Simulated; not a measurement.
**Cd2Hg under strains and displacements**

All numbers below come from DFT PBE, scalar-relativistic, plane waves, PAW.

Settings: cutoff 420 eV, Γ-centred mesh 14×14×14 on the computed 3-atom cell, Gaussian smearing of 0.10 eV; no spin polarisation.

Reference cell:

```yaml
crystal:
  lattice:
    - [-2.00902, 2.00902, 4.29087]
    - [2.00902, -2.00902, 4.29087]
    - [2.00902, 2.00902, -4.29087]
  atoms:
    - { symbol: Cd, position: [0.33421, 0.33421, 0.00000] }
    - { symbol: Cd, position: [0.66579, 0.66579, 0.00000] }
    - { symbol: Hg, position: [0.00000, 0.00000, 0.00000] }
```

Each variant moves atoms of this cell by the vectors given, if any (Å), and then applies a symmetric strain (tensor components, Cartesian axes). The reference cell isn't relaxed at this level. Energies are per atom at zero smearing, counted from the lowest variant. Pressure is positive in compression.

1. strain (xx yy zz yz xz xy, %) -2.80 -2.80 3.20 0.00 0.00 0.00; moves: Cd1 (0.000, 0.000, -0.037); Cd2 (0.000, 0.000, 0.037)
2. strain (xx yy zz yz xz xy, %) -6.11 -6.11 2.89 0.00 0.00 0.00; moves: Cd1 (0.000, 0.000, 0.037); Cd2 (0.000, 0.000, -0.037)
3. strain (xx yy zz yz xz xy, %) -1.83 -1.83 1.17 0.00 0.00 0.00; moves: Cd1 (0.000, 0.000, -0.184); Cd2 (0.000, 0.000, 0.184)
4. strain (xx yy zz yz xz xy, %) -2.66 -2.66 -5.66 0.00 0.00 0.00; moves: Cd1 (0.000, 0.000, -0.050); Cd2 (0.000, 0.000, -0.034); Hg3 (0.000, 0.000, 0.084)
5. strain (xx yy zz yz xz xy, %) -2.92 -2.92 0.08 0.00 0.00 0.00; moves: Cd1 (0.000, 0.000, 0.184); Cd2 (0.000, 0.000, -0.184)

| result | ΔE (meV/atom) | P (GPa) | largest force (eV/Å) |
| --- | --- | --- | --- |
| A | 160.3 | 8.38 | 2.77 |
| B | 135.9 | 12.17 | 1.46 |
| C | 74.9 | 4.81 | 1.24 |
| D | 0.0 | 2.30 | 0.23 |
| E | 50.1 | 6.93 | 0.37 |

(1) Which variant gave which result?

Spin–orbit coupling is left out, which can shift energies with elements as heavy as these.

Answers

(1) A is 5, B is 4, C is 3, D is 1, E is 2.

Timing: 5 timed runs behind this (PBE single point; inputs of 3 atoms) took 29 to 53 s of wall time each (median 35 s), on one thread (processor not recorded). Launch command: `dft run input.yaml --threads 1 --pin off --max-ram 1331MiB --backend cpu --events-out ev --progress --plain --runs-dir out`. The program was a development build.
